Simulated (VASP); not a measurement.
Input of a VASP 6.6.1 run:

File INCAR:

```
  ALGO = Normal
  EDIFF = 1E-6
  EDIFFG = -0.005
  ENCUT = 580
  GGA = PE
  IBRION = 2
  ISIF = 3
  ISMEAR = -1
  LASPH = True
  LCHARG = False
  LREAL = False
  LWAVE = False
  NELM = 80
  NSW = 40
  PREC = Accurate
  SIGMA = 0.05
```

The input KPOINTS:

```
k-points
0
Gamma
  7 7 4
```

The input POSCAR:

```
InAs
1.0
    4.3113997005      0.0000000000      0.0000000000
   -2.1556998503      3.7337816665      0.0000000000
    0.0000000000      0.0000000000      7.0887855800
In As
2 2
Direct
    0.3333333333      0.6666666667      0.0005881400
    0.6666666667      0.3333333333      0.5005881400
    0.3333333333      0.6666666667      0.3749118600
    0.6666666667      0.3333333333      0.8749118600
```

Potentials or basis: VASP PAW PBE potentials, release 64 (In, As).

Command:

```console
$ cat potpaw_PBE.64/In/POTCAR potpaw_PBE.64/As/POTCAR > POTCAR
$ mpirun -np 1 vasp_std > vasp.out
```

Problem. What does it give for the band gap on the k mesh?

Solution. None (metal or under the smearing width).

Problem. Predict the space group after relaxing (to 0.05 Å).

Solution. P6_3mc (No. 186).

The path:
```
step  energy change (eV)  largest force (eV/Å)  pressure (GPa)  volume (Å³)
   1              0.0000                0.0114            2.71       114.11
   2             -0.0384                0.0172           -0.95       122.27
   3             -0.0459                0.0098            0.01       119.80
   4             -0.0459                0.0102           -0.03       119.92
   5             -0.0459                0.0045            0.00       119.81
```

Caveat: this crystal is a semiconductor, whose small gap the functional closes, so the metal is an error of the method.

The PBE cell relaxation behind this (4 atoms in its input) needed 54 s of wall time on one MPI rank of Intel Xeon 6975P-C (Granite Rapids). The host was shared, so the time is rough.
